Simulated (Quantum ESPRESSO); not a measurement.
# KNbO3 (Pm-3m) in Quantum ESPRESSO: a series of runs, part 2 of 2

Quantum ESPRESSO 7.5.

**3. Phonons, AM05**

The input, pw.in:

```
&CONTROL
  calculation = 'scf'
  prefix = 'pwscf'
  outdir = './tmp'
  pseudo_dir = './pseudo'
  tprnfor = .true.
  tstress = .true.
  disk_io = 'low'
/
&SYSTEM
  ibrav = 0
  nat = 5
  ntyp = 3
  ecutwfc = 84
  nbnd = 28
  input_dft = 'XC-000I-000I-120L-135L-000I-000I'
  occupations = 'smearing'
  smearing = 'fd'
  degauss = 0.00367493
/
&ELECTRONS
  conv_thr = 1d-09
  electron_maxstep = 120
  mixing_beta = 0.5
/
ATOMIC_SPECIES
Nb    92.9064 Nb.upf
K     39.0983 K.upf
O     15.9990 O.upf
CELL_PARAMETERS angstrom
   4.0291827800    0.0000000000    0.0000000000
   0.0000000000    4.0291827800    0.0000000000
   0.0000000000    0.0000000000    4.0291827800
ATOMIC_POSITIONS crystal
Nb     0.5000000000    0.5000000000    0.5000000000
K      0.0000000000    0.0000000000    0.0000000000
O      0.5000000000    0.5000000000    0.0000000000
O      0.5000000000    0.0000000000    0.5000000000
O      0.0000000000    0.5000000000    0.5000000000
K_POINTS automatic
6 6 6 1 1 1
```

The input, relax.in:

```
&CONTROL
  calculation = 'vc-relax'
  prefix = 'pwscf'
  outdir = './tmp'
  pseudo_dir = './pseudo'
  tprnfor = .true.
  tstress = .true.
  disk_io = 'low'
  nstep = 40
  forc_conv_thr = 0.0001
  etot_conv_thr = 1d-06
/
&SYSTEM
  ibrav = 0
  nat = 5
  ntyp = 3
  ecutwfc = 84
  nbnd = 28
  input_dft = 'XC-000I-000I-120L-135L-000I-000I'
  occupations = 'smearing'
  smearing = 'fd'
  degauss = 0.00367493
/
&ELECTRONS
  conv_thr = 1d-09
  electron_maxstep = 120
  mixing_beta = 0.5
/
&IONS
  ion_dynamics = 'bfgs'
/
&CELL
  cell_dynamics = 'bfgs'
  press = 0
  press_conv_thr = 0.2
/
ATOMIC_SPECIES
Nb    92.9064 Nb.upf
K     39.0983 K.upf
O     15.9990 O.upf
CELL_PARAMETERS angstrom
   4.0291827800    0.0000000000    0.0000000000
   0.0000000000    4.0291827800    0.0000000000
   0.0000000000    0.0000000000    4.0291827800
ATOMIC_POSITIONS crystal
Nb     0.5000000000    0.5000000000    0.5000000000
K      0.0000000000    0.0000000000    0.0000000000
O      0.5000000000    0.5000000000    0.0000000000
O      0.5000000000    0.0000000000    0.5000000000
O      0.0000000000    0.5000000000    0.5000000000
K_POINTS automatic
6 6 6 1 1 1
```

The input, scf2.in:

```
&CONTROL
  calculation = 'scf'
  prefix = 'pwscf'
  outdir = './tmp'
  pseudo_dir = './pseudo'
  tprnfor = .true.
  tstress = .true.
  disk_io = 'low'
/
&SYSTEM
  ibrav = 0
  nat = 5
  ntyp = 3
  ecutwfc = 84
  nbnd = 28
  input_dft = 'XC-000I-000I-120L-135L-000I-000I'
  occupations = 'fixed'
/
&ELECTRONS
  conv_thr = 1d-13
  electron_maxstep = 120
  mixing_beta = 0.5
  startingpot = 'file'
  startingwfc = 'file'
/
ATOMIC_SPECIES
Nb    92.9064 Nb.upf
K     39.0983 K.upf
O     15.9990 O.upf
CELL_PARAMETERS angstrom
   3.9915580880    0.0000000000    0.0000000000
   0.0000000000    3.9915580880    0.0000000000
   0.0000000000    0.0000000000    3.9915580880
ATOMIC_POSITIONS crystal
Nb     0.5000000000    0.5000000000    0.5000000000
K      0.0000000000    0.0000000000    0.0000000000
O      0.5000000000    0.5000000000    0.0000000000
O      0.5000000000    0.0000000000    0.5000000000
O      0.0000000000    0.5000000000    0.5000000000
K_POINTS automatic
6 6 6 1 1 1
```

The input, ph.in:

```
phonons of KNbO3
&INPUTPH
  prefix = 'pwscf'
  outdir = './tmp'
  tr2_ph = 1d-16
  fildyn = 'dyn'
  niter_ph = 60
  alpha_mix(1) = 0.7
  epsil = .true.
/
0.0000000000 0.0000000000 0.0000000000
```

The input, dynmat.in:

```
&INPUT
  fildyn = 'dyn'
  asr = 'crystal'
  lperm = .true.
  filout = 'dynmat.disp'
  fileig = 'dynmat.eig'
/
```

The input, dynmat_lo.in:

```
&INPUT
  fildyn = 'dyn'
  asr = 'crystal'
  filout = 'dynmat_lo.disp'
  fileig = 'dynmat_lo.eig'
  q(1) = 0
  q(2) = 0
  q(3) = 1
/
```

Potentials or basis: PseudoDojo 0.4.1 SR PBE standard.

Run with:

```console
> OMP_NUM_THREADS=1 pw.x -in pw.in > pw.out
> OMP_NUM_THREADS=1 pw.x -in relax.in > relax.out
> OMP_NUM_THREADS=1 pw.x -in scf2.in > scf2.out
> OMP_NUM_THREADS=1 ph.x -in ph.in > ph.out
> OMP_NUM_THREADS=1 dynmat.x -in dynmat.in > dynmat.out
> OMP_NUM_THREADS=1 dynmat.x -in dynmat_lo.in > dynmat_lo.out
```

pw.out:

```text
This program is part of the open-source Quantum ESPRESSO suite
     for quantum simulation of materials; please cite
         "P. Giannozzi et al., J. Phys.:Condens. Matter 21 395502 (2009);
         "P. Giannozzi et al., J. Phys.:Condens. Matter 29 465901 (2017);
         "P. Giannozzi et al., J. Chem. Phys. 152 154105 (2020);
     in publications or presentations arising from this work. More details at

     IMPORTANT: XC functional enforced from input :
     Exchange-correlation= XC-000I-000I-120L-135L-000I-000I
                           (   0   0 120 135   0   0   0)
     Any further DFT definition will be discarded
     Please, verify this is what you really want

     Message from routine setup:
     using ibrav=0 with symmetry is DISCOURAGED, use correct ibrav instead

     G-vector sticks info
     --------------------
     sticks:   dense  smooth     PW     G-vecs:    dense   smooth      PW
     Sum        1565    1565    437                45961    45961    6931

     Using Slab Decomposition

     bravais-lattice index     =            0
     lattice parameter (alat)  =       7.6141  a.u.
     unit-cell volume          =     441.4154 (a.u.)^3
     number of atoms/cell      =            5
     number of atomic types    =            3
     number of electrons       =        40.00
     number of Kohn-Sham states=           28
     kinetic-energy cutoff     =      84.0000  Ry
     charge density cutoff     =     336.0000  Ry
[... 96 lines left out ...]

     starting charge      39.9784, renormalised to      40.0000
     Starting wfcs are   27 randomized atomic wfcs +    1 random wfcs

     Self-consistent Calculation

     iteration #  1     ecut=    84.00 Ry     beta= 0.50
     Davidson diagonalization with overlap
     ethr =  1.00E-02,  avg # of iterations =  6.9

     total energy              =    -282.49938319 Ry
     estimated scf accuracy    <       2.24250432 Ry
[... 78 lines left out ...]
     iteration # 13     ecut=    84.00 Ry     beta= 0.50
     Davidson diagonalization with overlap
     ethr =  2.72E-12,  avg # of iterations =  1.5

     End of self-consistent calculation

          k = 0.0833 0.0833 0.0833 (  5704 PWs)   bands (ev):

   -46.5857 -22.7351 -22.7345 -22.7345 -19.0286  -8.7914  -8.3661  -8.3661
    -2.6000  -2.6000  -2.5642   5.7137   5.7899   5.7899   6.7595   6.7595
     7.1013   7.2137   7.3271   7.3271  10.0247  10.0986  10.0986  13.8373
    13.8373  15.1649  16.5067  16.5067
[... 59 lines left out ...]
   -46.5802 -22.8353 -22.8351 -22.8351 -18.9872  -7.6083  -7.5575  -7.5575
    -2.8015  -2.8015  -2.7518   3.0990   3.0990   3.8793   4.3456   4.4440
     4.4440   8.0469   8.0469   8.1118  13.1480  13.1895  13.1895  17.2702
    17.2703  17.2846  18.5534  19.0514

     the Fermi energy is     9.0824 ev

!    total energy              =    -283.34295816 Ry
     estimated scf accuracy    <          3.2E-11 Ry
     smearing contrib. (-TS)   =      -0.00000000 Ry
     internal energy E=F+TS    =    -283.34295816 Ry

     The total energy is F=E-TS. E is the sum of the following terms:
     one-electron contribution =     -72.71581708 Ry
     hartree contribution      =      57.51462261 Ry
     xc contribution           =     -62.88134933 Ry
     ewald contribution        =    -205.26041437 Ry

     convergence has been achieved in  13 iterations

     Forces acting on atoms (cartesian axes, Ry/au):

     atom    1 type  1   force =     0.00000000    0.00000000    0.00000000
     atom    2 type  2   force =     0.00000000    0.00000000    0.00000000
     atom    3 type  3   force =     0.00000000    0.00000000    0.00000000
     atom    4 type  3   force =     0.00000000    0.00000000    0.00000000
     atom    5 type  3   force =     0.00000000    0.00000000    0.00000000

     Total force =     0.000000     Total SCF correction =     0.000000

     Computing stress (Cartesian axis) and pressure

          total   stress  (Ry/bohr**3)                   (kbar)     P=      -49.17
  -0.00033425   0.00000000   0.00000000          -49.17        0.00        0.00
   0.00000000  -0.00033425   0.00000000            0.00      -49.17        0.00
   0.00000000   0.00000000  -0.00033425            0.00        0.00      -49.17

=------------------------------------------------------------------------------=
   JOB DONE.
=------------------------------------------------------------------------------=
```

relax.out:

```text
This program is part of the open-source Quantum ESPRESSO suite
     for quantum simulation of materials; please cite
         "P. Giannozzi et al., J. Phys.:Condens. Matter 21 395502 (2009);
         "P. Giannozzi et al., J. Phys.:Condens. Matter 29 465901 (2017);
         "P. Giannozzi et al., J. Chem. Phys. 152 154105 (2020);
[... 1221 lines left out ...]
   0.00000000  -0.00000119   0.00000000            0.00       -0.18        0.00
   0.00000000   0.00000000  -0.00000119            0.00        0.00       -0.18

=------------------------------------------------------------------------------=
   JOB DONE.
=------------------------------------------------------------------------------=
```

It took 11 min on 1 thread of Intel Xeon 6975P-C (Granite Rapids), shared host; peak memory 0.11 GiB.

What came out:

* Free energy: -3855.1056 eV
* Relaxed volume: 12.72 Å³/atom
* Relaxed cell: a = 3.992 Å, b = 3.992 Å, c = 3.992 Å, α = 90.00°, β = 90.00°, γ = 90.00°
* Space group after relaxing (to 0.05 Å): Pm-3m (No. 221)
* Pressure after relaxing: 0.0 GPa
* Electronic dielectric tensor (diagonal): 6.39
* Born charges (mean of the diagonal): Nb +9.60; K +1.14; O -3.57 e
* Highest phonon frequency at Γ, LO-TO splitting left out: 477 cm⁻¹
* Most unstable mode: 212i cm⁻¹

The path:
```tsv
step	energy change (eV)	largest force (eV/Å)	pressure (GPa)	volume (Å³)
1	0.0000	0.0000	-4.92	65.41
2	-0.0283	0.0000	-0.55	63.78
3	-0.0286	0.0000	0.03	63.59
4	-0.0286	0.0000	0.00	63.60
```

Final structure:
```
CELL_PARAMETERS angstrom
3.99156 0.00000 0.00000
0.00000 3.99156 0.00000
0.00000 0.00000 3.99156
ATOMIC_POSITIONS crystal
Nb 0.50000 0.50000 0.50000
K 0.00000 0.00000 0.00000
O 0.50000 0.50000 0.00000
O 0.50000 0.00000 0.50000
O 0.00000 0.50000 0.50000
```

Levels at points of the mesh, in eV from the valence-band top:
| k point | band 17 | band 18 | band 19 | band 20 | band 21 | band 22 | band 23 | band 24 |
| --- | --- | --- | --- | --- | --- | --- | --- | --- |
| (0.08, 0.08, 0.08) | -1.00 | -0.94 | -0.79 | -0.79 | 1.98 | 2.06 | 2.06 | 6.03 |

Phonon frequencies in cm⁻¹ (negative: imaginary):
```csv
q point,frequencies
"(0.000, 0.000, 0.000)",-212 -212 -212 -11 -11 -11 179 179 179 250 250 250 477 477 477
```

Electronic dielectric tensor:
```
6.39 0.00 0.00
0.00 6.39 0.00
0.00 0.00 6.39
```

Born effective charge tensors (e):
atom 1, Nb
```
9.60 0.00 0.00
0.00 9.60 0.00
0.00 0.00 9.60
```
atom 2, K
```
1.14 0.00 0.00
0.00 1.14 0.00
0.00 0.00 1.14
```
atom 3, O
```
-1.71  0.00  0.00
 0.00 -1.71  0.00
 0.00  0.00 -7.28
```
atom 4, O
```
-1.71  0.00  0.00
 0.00 -7.28  0.00
 0.00  0.00 -1.71
```
atom 5, O
```
-7.28  0.00  0.00
 0.00 -1.71  0.00
 0.00  0.00 -1.71
```

Optical modes at Γ, degenerate ones joined, polar ones without the macroscopic field:
| cm⁻¹ | components | symmetry | active in | IR intensity, summed ((D/Å)²/amu) |
| --- | --- | --- | --- | --- |
| 212i | 3 | T1u | IR | 268.83 |
| 179 | 3 | T1u | IR | 5.07 |
| 250 | 3 | T2u | silent | 0.00 |
| 477 | 3 | T1u | IR | 52.37 |

Zone-centre frequencies without and with the macroscopic field along z (cm⁻¹):
|  | optical modes in rising order |
| --- | --- |
| without | 212i 212i 212i 179 179 179 250 250 250 477 477 477 |
| with the field | 212i 212i 174 179 179 250 250 250 400 477 477 771 |

Caveat: the potentials were made for another functional, which shifts forces and pressure; some modes are imaginary.

**4. Phonons, WC**

Edit pw.in of step 3 so:

```diff
@@ -15,3 +15,3 @@
   nbnd = 28
-  input_dft = 'XC-000I-000I-120L-135L-000I-000I'
+  input_dft = 'wc'
   occupations = 'smearing'
```

Edit relax.in of step 3 so:

```diff
@@ -18,3 +18,3 @@
   nbnd = 28
-  input_dft = 'XC-000I-000I-120L-135L-000I-000I'
+  input_dft = 'wc'
   occupations = 'smearing'
```

Edit scf2.in of step 3 so:

```diff
@@ -15,3 +15,3 @@
   nbnd = 28
-  input_dft = 'XC-000I-000I-120L-135L-000I-000I'
+  input_dft = 'wc'
   occupations = 'fixed'
@@ -30,5 +30,5 @@
 CELL_PARAMETERS angstrom
-   3.9915580880    0.0000000000    0.0000000000
-   0.0000000000    3.9915580880    0.0000000000
-   0.0000000000    0.0000000000    3.9915580880
+   3.9889782580    0.0000000000    0.0000000000
+   0.0000000000    3.9889782580    0.0000000000
+   0.0000000000    0.0000000000    3.9889782580
 ATOMIC_POSITIONS crystal
```

ph.in is that of step 3.

dynmat.in is that of step 3.

dynmat_lo.in is that of step 3.

Potentials or basis: PseudoDojo 0.4.1 SR PBE standard.

Run with:

```console
> OMP_NUM_THREADS=1 pw.x -in pw.in > pw.out
> OMP_NUM_THREADS=1 pw.x -in relax.in > relax.out
> OMP_NUM_THREADS=1 pw.x -in scf2.in > scf2.out
> OMP_NUM_THREADS=1 ph.x -in ph.in > ph.out
> OMP_NUM_THREADS=1 dynmat.x -in dynmat.in > dynmat.out
> OMP_NUM_THREADS=1 dynmat.x -in dynmat_lo.in > dynmat_lo.out
```

pw.out:

```text
This program is part of the open-source Quantum ESPRESSO suite
     for quantum simulation of materials; please cite
         "P. Giannozzi et al., J. Phys.:Condens. Matter 21 395502 (2009);
         "P. Giannozzi et al., J. Phys.:Condens. Matter 29 465901 (2017);
         "P. Giannozzi et al., J. Chem. Phys. 152 154105 (2020);
     in publications or presentations arising from this work. More details at

     IMPORTANT: XC functional enforced from input :
     Exchange-correlation= WC
                           (   1   4  11   4   0   0   0)
     Any further DFT definition will be discarded
     Please, verify this is what you really want

     Message from routine setup:
     using ibrav=0 with symmetry is DISCOURAGED, use correct ibrav instead

     G-vector sticks info
     --------------------
[... 208 lines left out ...]
    13.7376  14.9298  16.3045  16.3045
[... 59 lines left out ...]
   -46.7465 -22.9667 -22.9664 -22.9664 -19.0570  -7.7302  -7.6787  -7.6787
    -2.8798  -2.8798  -2.8294   3.0113   3.0113   3.7663   4.2329   4.3329
     4.3329   7.9389   7.9389   8.0046  13.0315  13.0737  13.0737  17.1174
    17.1174  17.1272  18.4241  18.8581

     the Fermi energy is     8.9747 ev

!    total energy              =    -284.00873363 Ry
     estimated scf accuracy    <          1.1E-10 Ry
     smearing contrib. (-TS)   =      -0.00000000 Ry
     internal energy E=F+TS    =    -284.00873363 Ry

     The total energy is F=E-TS. E is the sum of the following terms:
     one-electron contribution =     -72.72334241 Ry
     hartree contribution      =      57.53991445 Ry
     xc contribution           =     -63.56489130 Ry
     ewald contribution        =    -205.26041437 Ry

     convergence has been achieved in  14 iterations

     Forces acting on atoms (cartesian axes, Ry/au):

     atom    1 type  1   force =     0.00000000    0.00000000    0.00000000
     atom    2 type  2   force =     0.00000000    0.00000000    0.00000000
     atom    3 type  3   force =     0.00000000    0.00000000    0.00000000
     atom    4 type  3   force =     0.00000000    0.00000000    0.00000000
     atom    5 type  3   force =     0.00000000    0.00000000    0.00000000

     Total force =     0.000000     Total SCF correction =     0.000000

     Computing stress (Cartesian axis) and pressure

          total   stress  (Ry/bohr**3)                   (kbar)     P=      -53.39
  -0.00036290   0.00000000   0.00000000          -53.39        0.00        0.00
   0.00000000  -0.00036290   0.00000000            0.00      -53.39        0.00
   0.00000000   0.00000000  -0.00036290            0.00        0.00      -53.39

=------------------------------------------------------------------------------=
   JOB DONE.
=------------------------------------------------------------------------------=
```

It took 17 min on 1 thread of Arm Neoverse V2, shared host; peak memory 0.11 GiB.

What came out:

* Free energy: -3864.1686 eV
* Relaxed volume: 12.69 Å³/atom
* Relaxed cell: a = 3.989 Å, b = 3.989 Å, c = 3.989 Å, α = 90.00°, β = 90.00°, γ = 90.00°
* Space group after relaxing (to 0.05 Å): Pm-3m (No. 221)
* Pressure after relaxing: 0.0 GPa
* Electronic dielectric tensor (diagonal): 6.38
* Born charges (mean of the diagonal): Nb +9.54; K +1.14; O -3.55 e
* Highest phonon frequency at Γ, LO-TO splitting left out: 488 cm⁻¹
* Most unstable mode: 182i cm⁻¹

The path:
```tsv
step	energy change (eV)	largest force (eV/Å)	pressure (GPa)	volume (Å³)
1	0.0000	0.0000	-5.34	65.41
2	-0.0329	0.0000	-0.52	63.65
3	-0.0332	0.0000	0.03	63.46
4	-0.0332	0.0000	0.00	63.47
```

Final structure:
```yaml
crystal:
  lattice:
    - [3.98898, 0.00000, 0.00000]
    - [0.00000, 3.98898, 0.00000]
    - [0.00000, 0.00000, 3.98898]
  atoms:
    - { symbol: Nb, position: [0.50000, 0.50000, 0.50000] }
    - { symbol: K, position: [0.00000, 0.00000, 0.00000] }
    - { symbol: O, position: [0.50000, 0.50000, 0.00000] }
    - { symbol: O, position: [0.50000, 0.00000, 0.50000] }
    - { symbol: O, position: [0.00000, 0.50000, 0.50000] }
```

Phonon frequencies in cm⁻¹ (negative: imaginary):
```csv
q point,frequencies
"(0.000, 0.000, 0.000)",-182 -182 -182 -9 -9 -9 180 180 180 243 243 243 488 488 488
```

Electronic dielectric tensor:
```
6.38 0.00 0.00
0.00 6.38 0.00
0.00 0.00 6.38
```

Born effective charge tensors (e):
atom 1, Nb
```
9.54 0.00 0.00
0.00 9.54 0.00
0.00 0.00 9.54
```
atom 2, K
```
1.14 0.00 0.00
0.00 1.14 0.00
0.00 0.00 1.14
```
atom 3, O
```
-1.71  0.00  0.00
 0.00 -1.71  0.00
 0.00  0.00 -7.22
```
atom 4, O
```
-1.71  0.00  0.00
 0.00 -7.22  0.00
 0.00  0.00 -1.71
```
atom 5, O
```
-7.22  0.00  0.00
 0.00 -1.71  0.00
 0.00  0.00 -1.71
```

Optical modes at Γ, degenerate ones joined, polar ones without the macroscopic field:
```csv
cm⁻¹,components,symmetry,active in,"IR intensity, summed ((D/Å)²/amu)"
181i,3,T1u,IR,252.62
180,3,T1u,IR,4.88
243,3,T2u,silent,0.00
488,3,T1u,IR,63.97
```

Zone-centre frequencies without and with the macroscopic field along z (cm⁻¹):
```
                                     optical modes in rising order
       without  181i 181i 181i 180 180 180 243 243 243 488 488 488
with the field   181i 181i 176 180 180 243 243 243 397 488 488 784
```

Caveat: the potentials were made for another functional, which shifts forces and pressure; some modes are imaginary.

**5. Overview**

| task | level | potentials or basis | spin | cell | pressure (GPa) |
| --- | --- | --- | --- | --- | --- |
| dielectric tensor | PBE | PseudoDojo 0.4 FR PBE standard | SOC, no magnetisation | as given | -0.6 |
| phonons | AM05 | PseudoDojo 0.4.1 SR PBE standard | off | relaxed | 0.0 |
| phonons | WC | PseudoDojo 0.4.1 SR PBE standard | off | relaxed | 0.0 |

Alike in all rows: k mesh 6 × 6 × 6, shifted; cutoff (eV) 1143; smearing fermi-dirac 0.05 eV.

Caveats: the potentials were made for another functional, which shifts forces and pressure (some runs); some modes are imaginary (some runs).

Absolute energies hang on the potentials; compare differences alone.
